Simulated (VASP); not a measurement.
# Band structure: which plane-wave cutoff (eV) is enough?

VASP 6.6.1, band structure. Wanted: band energies at the path's corners within 0.02 eV.

How a row was found: one setting at a time is tightened, the rest of the input stays as it is, and the loosest value from which all tighter runs agree with the tightest within half of the tolerance is taken.

| Material | Functional | Plane-wave cutoff (eV) |
|---|---|---|
| Os (P6_3/mmc) | PBEsol | 230 |
| Os (Fm-3m) | PBEsol | 230 |
| Zr (P6_3/mmc) | PBEsol | 230 |
| Sr (Fm-3m) | RPBE | 230 |
| FeO (Fm-3m) | PBE+U | 400 |
| Na (Im-3m) | revPBE | 420 |
| TiAl₃ (Pm-3m) | RPBE | 440 |
| Nb (Fm-3m) | revPBE | 470 |

Timing: 8 timed runs behind this took 4.6 to 23 min of wall time each (median 10 min), on 1 to 2 MPI ranks of various AMD EPYC and Intel Xeon processors. The hosts were shared with other jobs, which can slow a run.
